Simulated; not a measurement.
**GaP: LDA, GGA and meta-GGA on one cell**

Aim: hold the geometry of GaP and change the functional (LDA, PBEsol, r²SCAN), with LAPW and PAW, to see how pressure and electronic structure move. Some runs scale the volume too.

Computed with an electronic-structure code (DFT, scalar-relativistic, functionals as named in each step, unless a step's input says otherwise).

## 1. The structure to begin with

Symmetry: F-43m, No. 216, cubic system. The conventional cell has a = 5.451 Å, b = 5.451 Å, c = 5.451 Å, α = 90.00°, β = 90.00°, γ = 90.00°. Ga (site symmetry -43m) is surrounded by 4 P at 2.36 Å. Around P (site symmetry -43m) lie 4 Ga at 2.36 Å.

Structure file:

```cif
data_structure
_symmetry_space_group_name_H-M 'P 1'
_symmetry_Int_Tables_number 1
_cell_length_a 3.8541
_cell_length_b 3.8541
_cell_length_c 3.8541
_cell_angle_alpha 60.000
_cell_angle_beta 60.000
_cell_angle_gamma 60.000
_cell_volume 40.48
loop_
_atom_site_label
_atom_site_type_symbol
_atom_site_fract_x
_atom_site_fract_y
_atom_site_fract_z
_atom_site_occupancy
Ga1 Ga 0.00000 0.00000 0.00000 1
P1 P 0.75000 0.75000 0.75000 1
```

Atoms are numbered in the order of the input: Ga1, P2.

## 2. LDA, LAPW

input.yaml

```yaml
crystal:
  lattice:
    - [0.0, 2.72525, 2.72525]
    - [2.72525, 0.0, 2.72525]
    - [2.72525, 2.72525, 0.0]
  atoms:
    - { symbol: Ga, position: [0.0, 0.0, 0.0] }
    - { symbol: P, position: [0.75, 0.75, 0.75] }
kpoints:
  mp_grid: { grid: [10, 10, 10] }
  band_path:
    path:
      - [0.0, 0.0, 0.0]
      - [-0.5, -0.5, 0.0]
      - [-0.375, -0.375, 0.25]
      - [-0.375, 0.0, 0.375]
      - [0.0, 0.0, 0.0]
      - [0.0, 0.0, 0.5]
      - [-0.5, -0.25, 0.25]
      - [-0.5, -0.5, 0.0]
    npoints: 5
scf:
  occupations: { method: fermi_dirac, width: 0.05 }
hamiltonian:
  xc: lda
  pseudopotentials: { kind: all_electron, lapw: { basis_error: 0.0005 } }
output:
  forces: true
  stress: true
  eigenvalues: true
```

Started as:

```sh
> dft run input.yaml --threads 1 --pin off --max-ram 2048MiB --backend cpu --events-out ev --progress --plain --runs-dir out
```

## 3. LDA, PAW

Edit input.yaml of step 2 so:

```diff
@@ -25,3 +25,3 @@
   xc: lda
-  pseudopotentials: { kind: all_electron, lapw: { basis_error: 0.0005 } }
+  pseudopotentials: { kind: paw }
 output:
@@ -30 +30,2 @@
   eigenvalues: true
+  efg: { contact_densities: true }
```

## 4. LDA, LAPW, volume × 0.96

input.yaml

```yaml
crystal:
  lattice:
    - [0.0, 2.6884177822, 2.6884177822]
    - [2.6884177822, 0.0, 2.6884177822]
    - [2.6884177822, 2.6884177822, 0.0]
  atoms:
    - { symbol: Ga, position: [0.0, 0.0, 0.0] }
    - { symbol: P, position: [0.75, 0.75, 0.75] }
kpoints:
  mp_grid: { grid: [10, 10, 10] }
scf:
  occupations: { method: fermi_dirac, width: 0.05 }
hamiltonian:
  xc: lda
  pseudopotentials: { kind: all_electron, lapw: { basis_error: 0.0005 } }
output:
  forces: true
  stress: true
  eigenvalues: true
```

## 5. LDA, PAW, volume × 0.96

Edit input.yaml of step 4 so:

```diff
@@ -14,3 +14,3 @@
   xc: lda
-  pseudopotentials: { kind: all_electron, lapw: { basis_error: 0.0005 } }
+  pseudopotentials: { kind: paw }
 output:
@@ -19 +19,2 @@
   eigenvalues: true
+  efg: { contact_densities: true }
```

## 6. PBEsol, LAPW

input.yaml

```yaml
crystal:
  lattice:
    - [0.0, 2.72525, 2.72525]
    - [2.72525, 0.0, 2.72525]
    - [2.72525, 2.72525, 0.0]
  atoms:
    - { symbol: Ga, position: [0.0, 0.0, 0.0] }
    - { symbol: P, position: [0.75, 0.75, 0.75] }
kpoints:
  mp_grid: { grid: [10, 10, 10] }
  band_path:
    path:
      - [0.0, 0.0, 0.0]
      - [-0.5, -0.5, 0.0]
      - [-0.375, -0.375, 0.25]
      - [-0.375, 0.0, 0.375]
      - [0.0, 0.0, 0.0]
      - [0.0, 0.0, 0.5]
      - [-0.5, -0.25, 0.25]
      - [-0.5, -0.5, 0.0]
    npoints: 5
scf:
  occupations: { method: fermi_dirac, width: 0.05 }
hamiltonian:
  xc: pbesol
  pseudopotentials: { kind: all_electron, lapw: { basis_error: 0.0005 } }
output:
  forces: true
  stress: true
  eigenvalues: true
```

## 7. PBEsol, PAW

Edit input.yaml of step 6 so:

```diff
@@ -25,3 +25,3 @@
   xc: pbesol
-  pseudopotentials: { kind: all_electron, lapw: { basis_error: 0.0005 } }
+  pseudopotentials: { kind: paw }
 output:
@@ -30 +30,6 @@
   eigenvalues: true
+  efg: { contact_densities: true }
+  write_density: true
+  write_potential: true
+  elf: true
+  volumetric_format: npy
```

## 8. r²SCAN, LAPW

Edit input.yaml of step 7 so:

```diff
@@ -24,4 +24,4 @@
 hamiltonian:
-  xc: pbesol
-  pseudopotentials: { kind: paw }
+  xc: r2scan
+  pseudopotentials: { kind: all_electron, lapw: { basis_error: 0.0005 } }
 output:
@@ -30,6 +30 @@
   eigenvalues: true
-  efg: { contact_densities: true }
-  write_density: true
-  write_potential: true
-  elf: true
-  volumetric_format: npy
```

## 9. r²SCAN, PAW

Edit input.yaml of step 8 so:

```diff
@@ -25,3 +25,3 @@
   xc: r2scan
-  pseudopotentials: { kind: all_electron, lapw: { basis_error: 0.0005 } }
+  pseudopotentials: { kind: paw }
 output:
@@ -30 +30,2 @@
   eigenvalues: true
+  efg: { contact_densities: true }
```

(Steps that only read results are left out.)

Q: Predict the outcome of this session. Wanted: pressure, LDA; pressure, PBEsol; pressure, r²SCAN; pressure, LDA, LAPW, volume × 0.96; gap, LDA; gap, PBEsol; gap, r²SCAN.

As calculated:

| quantity | value |
| --- | --- |
| pressure, LDA (LAPW) | -2.73 GPa |
| pressure, PBEsol (LAPW) | -0.57 GPa |
| pressure, r²SCAN (LAPW) | 0.07 GPa |
| pressure, LDA, LAPW, volume × 0.96 | 0.75 GPa |
| gap, LDA | 1.45 eV |
| gap, PBEsol | 1.48 eV |
| gap, r²SCAN | 1.86 eV |

What this shows: LAPW pressures run LDA (-2.7 GPa) < PBEsol (-0.6 GPa) < r²SCAN (0.1 GPa); a lower pressure means a smaller equilibrium volume. Gaps: LDA 1.45, PBEsol 1.48, r²SCAN 1.86 eV. These are Kohn-Sham gaps; semilocal ones mostly lie below the measured gap. For LDA: Against the measured gap of GaP, 2.34 eV (indirect; 10 K; quoted in “Stacking defects in GaP nanowires: Electronic structure and optical properties”, 2018, arxiv:1810.01194), the calculated 1.45 eV is off by -37.9 %. Semilocal functionals fall short of gaps. The calculation has no temperature and no excitons, and leaves out spin-orbit coupling. The other levels miss it by -37 % (PBEsol), -21 % (r²SCAN). A straight line through the two LDA volumes puts zero pressure near 19.61 Å³/atom. Over the pairs set side by side here (LDA, LDA, PBEsol, r²SCAN), PAW stays within 0.03 GPa of LAPW.

**Sources of the measured values.**

“Stacking defects in GaP nanowires: Electronic structure and optical properties”, 2018, arxiv:1810.01194 quotes, for a bulk crystal of GaP at 10 K: band gap 2.34 eV (indirect).

Time and hardware: 8 timed runs behind this (inputs of 2 atoms) needed 3.5 to 25 s of wall time each (median 13 s), on one thread of Arm Neoverse V2. The hosts were shared with other jobs. The program was a development build.
